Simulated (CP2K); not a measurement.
# BW (Cmcm) in CP2K: relaxation of cell and atoms with PBEsol

Aim: the relaxation of cell and atoms of BW with PBEsol.

Program: CP2K 2026.2. These are calculated values, not measurements. Logs are shortened: lines on timing, memory, paths and dates and some standing lists are left out, and cuts for length are marked.

### 1 The structure

The structure is orthorhombic, space group Cmcm (No. 63). Conventional cell: a = 3.162 Å, b = 8.482 Å, c = 3.095 Å, α = 90.00°, β = 90.00°, γ = 90.00°. Around W (site symmetry m2m) lie 7 B at 2.32 to 2.50 Å. Around B (site symmetry m2m) lie 2 B at 1.86 Å.

The cell comes from a database or a generator and needn't be the stable form of this composition.

### 2 Relaxation of cell and atoms, PBEsol

bw_vcrelax.inp

```
&GLOBAL
  PROJECT bw_vcrelax
  RUN_TYPE CELL_OPT
  PRINT_LEVEL LOW
&END GLOBAL
&FORCE_EVAL
  METHOD QS
  STRESS_TENSOR ANALYTICAL
  &DFT
    BASIS_SET_FILE_NAME BASIS_MOLOPT_UZH
    POTENTIAL_FILE_NAME POTENTIAL_UZH
    &MGRID
      CUTOFF 450
      REL_CUTOFF 60
      NGRIDS 5
    &END MGRID
    &QS
      METHOD GPW
      EPS_DEFAULT 1.0E-10
      EXTRAPOLATION USE_PREV_P
    &END QS
    &KPOINTS
      SCHEME MONKHORST-PACK 7 7 7
      GAMMA_CENTERED T
    &END KPOINTS
    &SCF
      SCF_GUESS ATOMIC
      EPS_SCF 1.0E-6
      MAX_SCF 100
      ADDED_MOS 20
      CHOLESKY OFF
      EPS_EIGVAL 1.0E-7
      &DIAGONALIZATION ON
        ALGORITHM STANDARD
      &END DIAGONALIZATION
      &MIXING ON
        METHOD BROYDEN_MIXING
        ALPHA 0.4
        BETA 1.5
        NBUFFER 8
      &END MIXING
      &SMEAR ON
        METHOD FERMI_DIRAC
        ELECTRONIC_TEMPERATURE [K] 580.226
      &END SMEAR
    &END SCF
    &XC
      &XC_FUNCTIONAL
        &GGA_X_PBE_SOL
        &END GGA_X_PBE_SOL
        &GGA_C_PBE_SOL
        &END GGA_C_PBE_SOL
      &END XC_FUNCTIONAL
    &END XC
    &PRINT
      &KPOINTS ON
      &END KPOINTS
      &MULLIKEN ON
        &EACH
          CELL_OPT 0
        &END EACH
        ADD_LAST NUMERIC
      &END MULLIKEN
      &MO ON
        ENERGIES T
        OCCUPATION_NUMBERS T
        &EACH
          QS_SCF 0
          CELL_OPT 0
        &END EACH
        ADD_LAST NUMERIC
      &END MO
    &END PRINT
  &END DFT
  &SUBSYS
    &CELL
      A 4.5261822966 0.0000000000 0.0000000000
      B -3.4218237857 2.9626758448 0.0000000000
      C 0.0000000000 0.0000000000 3.0951265000
      PERIODIC XYZ
    &END CELL
    &COORD
      SCALED
      W   0.1446147700 0.8553852300 0.2500000000
      W   0.8553852300 0.1446147700 0.7500000000
      B   0.4389781600 0.5610218400 0.2500000000
      B   0.5610218400 0.4389781600 0.7500000000
    &END COORD
    &KIND W
      BASIS_SET TZVP-MOLOPT-PBE-GTH-q14
      POTENTIAL GTH-PBE-q14
    &END KIND
    &KIND B
      BASIS_SET TZVP-MOLOPT-PBE-GTH-q3
      POTENTIAL GTH-PBE-q3
    &END KIND
    &PRINT
      &ATOMIC_COORDINATES ON
      &END ATOMIC_COORDINATES
      &CELL ON
      &END CELL
      &SYMMETRY ON
      &END SYMMETRY
    &END PRINT
  &END SUBSYS
  &PRINT
    &FORCES ON
    &END FORCES
    &STRESS_TENSOR ON
    &END STRESS_TENSOR
  &END PRINT
&END FORCE_EVAL
&MOTION
  &CELL_OPT
    OPTIMIZER BFGS
    MAX_ITER 40
    MAX_FORCE [eV*angstrom^-1] 0.02
    RMS_FORCE [eV*angstrom^-1] 0.02
    MAX_DR 1.0E-2
    RMS_DR 1.0E-2
    EXTERNAL_PRESSURE [bar] 0.0
    PRESSURE_TOLERANCE [bar] 500
    KEEP_SPACE_GROUP T
  &END CELL_OPT
  &PRINT
    &TRAJECTORY ON
    &END TRAJECTORY
    &CELL ON
    &END CELL
    &FORCES ON
    &END FORCES
    &STRESS ON
    &END STRESS
    &RESTART OFF
    &END RESTART
    &RESTART_HISTORY OFF
    &END RESTART_HISTORY
  &END PRINT
&END MOTION
```

Potentials or basis: POTENTIAL_UZH W GTH-PBE-q14, B GTH-PBE-q3; TZVP-MOLOPT-PBE-GTH basis.

On the command line:

```sh
OMP_NUM_THREADS=1 mpirun -n 3 cp2k.psmp -i bw_vcrelax.inp -o bw_vcrelax.out
```

bw_vcrelax.out:

```text

 CP2K| version string:                                       CP2K version 2026.2
 CP2K| Input file name                                            bw_vcrelax.inp

 GLOBAL| Force Environment number                                              1
 GLOBAL| Basis set file name                                    BASIS_MOLOPT_UZH
 GLOBAL| Potential file name                                       POTENTIAL_UZH
 GLOBAL| MM Potential file name                                     MM_POTENTIAL
 GLOBAL| Coordinate file name                                      __STD_INPUT__
 GLOBAL| Method name                                                        CP2K
 GLOBAL| Project name                                                 bw_vcrelax
 GLOBAL| Run type                                                       CELL_OPT
 GLOBAL| FFT library                                                       FFTW3
 GLOBAL| Diagonalization library                                       ScaLAPACK
 GLOBAL| Cholesky decomposition library                                ScaLAPACK
 GLOBAL| DGEMM library                                                      BLAS
 GLOBAL| Direct generalized diagonalization requested                          F
 GLOBAL| Matrix multiplication library                                 ScaLAPACK
 GLOBAL| Global print level                                                  LOW
 GLOBAL| Total number of message passing processes                             3
 GLOBAL| Number of threads for this process                                    1
 GLOBAL| CPU model name                                                  UNKNOWN

 CELL| Volume [angstrom^3]:                                            41.504442
 CELL| Vector a [angstrom]:       4.526     0.000     0.000   |a| =     4.526182
 CELL| Vector b [angstrom]:      -3.422     2.963     0.000   |b| =     4.526182
 CELL| Vector c [angstrom]:       0.000     0.000     3.095   |c| =     3.095127
 CELL| Angle (b,c), alpha [degree]:                                    90.000000
 CELL| Angle (a,c), beta  [degree]:                                    90.000000
 CELL| Angle (a,b), gamma [degree]:                                   139.113404
 CELL| Numerically orthorhombic:                                              NO
 CELL| Periodicity                                                           XYZ

 CELL_REF| Volume [angstrom^3]:                                        41.504442
 CELL_REF| Vector a [angstrom     4.526     0.000     0.000   |a| =     4.526182
 CELL_REF| Vector b [angstrom    -3.422     2.963     0.000   |b| =     4.526182
 CELL_REF| Vector c [angstrom     0.000     0.000     3.095   |c| =     3.095127
 CELL_REF| Angle (b,c), alpha [degree]:                                90.000000
 CELL_REF| Angle (a,c), beta  [degree]:                                90.000000
 CELL_REF| Angle (a,b), gamma [degree]:                               139.113404
 CELL_REF| Numerically orthorhombic:                                          NO
 CELL_REF| Periodicity                                                       XYZ
[... 10 lines left out ...]

  Total number of            - Atomic kinds:                                   2
                             - Atoms:                                          4
                             - Shell sets:                                     4
                             - Shells:                                        36
                             - Primitive Cartesian functions:                 22
                             - Cartesian basis functions:                    118
                             - Spherical basis functions:                    104

  Maximum angular momentum of- Orbital basis functions:                        3
                             - Local part of the GTH pseudopotential:          2
                             - Non-local part of the GTH pseudopotential:      4

 MODULE QUICKSTEP: ATOMIC COORDINATES IN ANGSTROM

   Atom Kind Element         X             Y             Z       Z(eff)     Mass
      1    1 W    74     -2.272425      2.534229      0.773782  14.0000 183.8400
      2    1 W    74      3.376783      0.428447      2.321345  14.0000 183.8400
      3    2 B     5      0.067177      1.662126      0.773782   3.0000  10.8110
      4    2 B     5      1.037181      1.300550      2.321345   3.0000  10.8110

 Crystal Symmetry Information
       International Symbol:                                                Cmcm
       Point Group Symbol:                                                   mmm
       Schoenflies Symbol:                                                D2h^17
       Number of Symmetry Operations:                                          8

 SCF PARAMETERS         Density guess:                                    ATOMIC
[... 604 lines left out ...]
 CELL| Vector c [angstrom]:      -0.000     0.000     3.078   |c| =     3.077764
 CELL| Angle (b,c), alpha [degree]:                                    90.000000
 CELL| Angle (a,c), beta  [degree]:                                    90.000000
 CELL| Angle (a,b), gamma [degree]:                                   139.134020
 CELL| Numerically orthorhombic:                                              NO
 CELL| Periodicity                                                           XYZ

 *** WARNING in qs_wf_history_methods.F:805 :: Change in cell ***
 *** neighborlist: might affect quality of initial guess      ***

 *** WARNING in qs_wf_history_methods.F:805 :: Change in cell ***
 *** neighborlist: might affect quality of initial guess      ***

 Extrapolation method: previous_p

 Number of electrons:                                                         34
 Number of occupied orbitals:                                                 17
 Number of molecular orbitals:                                                37
[... 77 lines left out ...]
 OPT| **************************************************************************
 OPT| Step number                                                              4
 OPT| Optimization method                                                   BFGS
 OPT| Total energy [hartree]                                     -141.8768991700
 OPT| Internal pressure [bar]                                   -1814.9156701527
 OPT| Effective energy change [hartree]                            -0.0000145279
 OPT| Predicted energy change [hartree]                            -0.0000121999
 OPT| Scaling factor                                                0.0000000000
 OPT| Step size                                                     0.0133887525
 OPT| Trust radius                                                  0.4724315332
 OPT| Decrease in energy                                                     YES
 OPT|
 OPT| Maximum step size                                             0.0133887525
 OPT| Convergence limit for maximum step size                       0.0100000000
 OPT| Maximum step size is converged                                          NO
 OPT|
 OPT| RMS step size                                                 0.0040034436
 OPT| Convergence limit for RMS step size                           0.0100000000
 OPT| RMS step size is converged                                             YES
 OPT|
 OPT| Maximum gradient                                              0.0009450898
 OPT| Convergence limit for maximum gradient                        0.0003889381
 OPT| Maximum gradient is converged                                           NO
 OPT|
 OPT| RMS gradient                                                  0.0004019273
 OPT| Convergence limit for RMS gradient                            0.0003889381
 OPT| RMS gradient is converged                                               NO
 OPT|
 OPT| Pressure deviation [bar]                                  -1814.9156701527
 OPT| Pressure tolerance [bar]                                    500.0000000000
 OPT| Pressure is converged                                                   NO
 OPT| **************************************************************************
[... 148 lines left out ...]
 Number of orbital functions:                                                104
 Number of independent orbital functions:                                    104

 [... 3 further force evaluations ...]

 SCF WAVEFUNCTION OPTIMIZATION

  Step     Update method      Time    Convergence         Total energy    Change
  ------------------------------------------------------------------------------
     1 Broy./Diag. 0.40E+00    3.9     0.00080385      -141.8771505684 -1.42E+02
     2 Broy./Diag. 0.40E+00    4.8     0.00005239      -141.8779919728 -8.41E-04
     3 Broy./Diag. 0.40E+00    4.6     0.00008950      -141.8772997188  6.92E-04
     4 Broy./Diag. 0.40E+00    4.6     0.00002767      -141.8768673163  4.32E-04
     5 Broy./Diag. 0.40E+00    4.6     0.00000626      -141.8768988428 -3.15E-05
     6 Broy./Diag. 0.40E+00    4.6     0.00000336      -141.8769124765 -1.36E-05
     7 Broy./Diag. 0.40E+00    4.6     0.00000012      -141.8769151666 -2.69E-06
[... 456 lines left out ...]
 OPT|
 OPT| RMS step size                                                 0.0003129351
 OPT| Convergence limit for RMS step size                           0.0100000000
 OPT| RMS step size is converged                                             YES
 OPT|
 OPT| Maximum gradient                                              0.0000479376
 OPT| Convergence limit for maximum gradient                        0.0003889381
 OPT| Maximum gradient is converged                                          YES
 OPT|
 OPT| RMS gradient                                                  0.0000166051
 OPT| Convergence limit for RMS gradient                            0.0003889381
 OPT| RMS gradient is converged                                              YES
 OPT|
 OPT| Pressure deviation [bar]                                   -180.6435607144
 OPT| Pressure tolerance [bar]                                    500.0000000000
 OPT| Pressure is converged                                                  YES
 OPT| **************************************************************************

 *******************************************************************************
 ***                    GEOMETRY OPTIMIZATION COMPLETED                      ***
 *******************************************************************************

 write_final_structure: Optimization converged, writing XYZ file gladly:
  bw_vcrelax-FINAL-1_12.xyz

 write_final_structure: Optimization converged, writing CIF file gladly:
  bw_vcrelax-FINAL-1_12.cif

 write_final_structure: Done!

                    Reevaluating energy at the minimum

 CELL| Volume [angstrom^3]:                                            40.977095
 CELL| Vector a [angstrom]:       4.502     0.000     0.000   |a| =     4.501510
 CELL| Vector b [angstrom]:      -3.397     2.954     0.000   |b| =     4.501560
 CELL| Vector c [angstrom]:      -0.000    -0.000     3.082   |c| =     3.081582
 CELL| Angle (b,c), alpha [degree]:                                    90.000000
 CELL| Angle (a,c), beta  [degree]:                                    90.000000
 CELL| Angle (a,b), gamma [degree]:                                   138.988159
 CELL| Numerically orthorhombic:                                              NO
 CELL| Periodicity                                                           XYZ
[... 635 lines left out ...]
 MO|     36               1.448802              39.423901               0.000000
 MO|     37               1.482204              40.332824               0.000000
 MO| Sum:                                                              34.000072
 MO| E(Fermi):            0.599193 a.u.         16.304883 eV

 [... the levels of further k-points ...]

 !-----------------------------------------------------------------------------!
                     Mulliken Population Analysis

 #  Atom  Element  Kind  Atomic population                           Net charge
       1     W        1         14.622041                             -0.622041
       2     W        1         14.622033                             -0.622033
       3     B        2          2.377976                              0.622024
       4     B        2          2.377950                              0.622050
 # Total charge                             34.000000                 -0.000000

 !-----------------------------------------------------------------------------!

 ENERGY| Total FORCE_EVAL ( QS ) energy [hartree]           -141.876918686595928
```

It took 10 min on 3 MPI ranks of Arm Neoverse V2, shared host.

What came out:

```yaml
Free_energy: -3860.6673 eV
Relaxed_volume: 10.24 Å³/atom
Relaxed_cell: a = 4.502 Å, b = 4.502 Å, c = 3.082 Å, α = 90.00°, β = 90.00°, γ = 138.99°
Space_group_after_relaxing_to_0.05_Å: Cmcm (No. 63)
Energy_gained_by_relaxing: 2.2 meV/atom
Ionic_steps: 14
Pressure_after_relaxing: 0.0 GPa
Band_gap_on_the_k_mesh: none (metal or under the smearing width)
Mulliken_charges: W -0.62; B +0.62 e
```

The path:
| step | energy change (eV) | largest force (eV/Å) | volume (Å³) |
| --- | --- | --- | --- |
| 1 | 0.0000 | 0.1658 | 41.50 |
| 2 | -0.0034 | 0.1157 | 41.38 |
| 3 | -0.0077 | 0.0260 | 41.01 |
| 4 | -0.0078 | 0.0166 | 41.01 |
| 5 | -0.0082 | 0.0517 | 41.00 |
| 6 | -0.0083 | 0.0557 | 40.99 |
| 7 | -0.0085 | 0.0345 | 40.97 |
| 8 | -0.0086 | 0.0086 | 40.97 |
| 9 | -0.0086 | 0.0103 | 40.98 |
| 10 | -0.0086 | 0.0181 | 40.99 |
| 11 | -0.0087 | 0.0182 | 40.99 |
| 12 | -0.0087 | 0.0092 | 40.98 |
| 13 | -0.0087 | 0.0017 | 40.98 |
| 14 | -0.0087 | 0.0017 | 40.98 |

Final structure:
```
W B
1.0
     4.50151    0.00000    0.00000
    -3.39676    2.95399    0.00000
     0.00000    0.00000    3.08158
W B
2 2
Direct
  0.14529 0.85471 0.25000
  0.85471 0.14529 0.75000
  0.43854 0.56146 0.25000
  0.56146 0.43854 0.75000
```

Levels at points of the mesh, in eV from the Fermi level:
| k point | band 13 | band 14 | band 15 | band 16 | band 17 | band 18 | band 19 | band 20 | band 21 | band 22 |
| --- | --- | --- | --- | --- | --- | --- | --- | --- | --- | --- |
| (0.00, 0.00, 0.00) | -4.77 | -4.56 | -2.84 | -1.34 | -0.78 | -0.01 | 1.25 | 1.29 | 2.22 | 4.00 |

Caveat: Mulliken charges move with the basis; the potentials were made for another functional, which shifts forces and pressure; the basis of atomic orbitals isn't converged, which shifts pressures, moduli and gaps.
